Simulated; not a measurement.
Crystal: InTe.

```
Te In
1.0
     0.00000    3.08000    3.08000
     3.08000    0.00000    3.08000
     3.08000    3.08000    0.00000
Te In
1 1
Cartesian
  3.0800 3.0800 3.0800
  0.0000 0.0000 0.0000
```

```yaml
Program: an electronic-structure code
Task: relaxation of cell and atoms
Functional: PBE
Potentials_or_basis: all-electron LAPW, scalar-relativistic
Basis_error_allowed: 0.001 eV/atom
k_mesh: 8 × 8 × 8
Occupations: fermi-dirac, width 0.05 eV
Spin: no spin polarisation
```

At the start: volume 29.22 Å³/atom.

Task: Where does the relaxation end?

Result: Over 5 steps the energy falls by 17.5 meV/atom and the volume is 31.18 Å³/atom (+6.7 %); space group Fm-3m (No. 225, to 0.05 Å).

The path:
| step | energy change (eV) | largest force (eV/Å) | volume (Å³) |
| --- | --- | --- | --- |
| 1 | 0.0000 | 0.0000 | 58.44 |
| 2 | -0.0320 | 0.0000 | 63.63 |
| 3 | -0.0350 | 0.0000 | 62.52 |
| 4 | -0.0350 | 0.0000 | 62.37 |
| 5 | -0.0350 | 0.0000 | 62.37 |

Final structure:
```
Te In
1.0
     0.00000    3.14758    3.14758
     3.14758    0.00000    3.14758
     3.14758    3.14758    0.00000
Te In
1 1
Direct
  0.50000 0.50000 0.50000
  0.00000 0.00000 0.00000
```

Time and hardware: the PBE cell relaxation behind this (2 atoms in its input) took 32 s of wall time on one thread of Arm Neoverse V1, with a peak memory of 0.33 GiB. The command was `dft run input.yaml --threads 1 --pin off --max-ram 3072MiB --backend cpu --events-out ev --progress --plain --runs-dir out`. The host was shared, and the program was a development build.
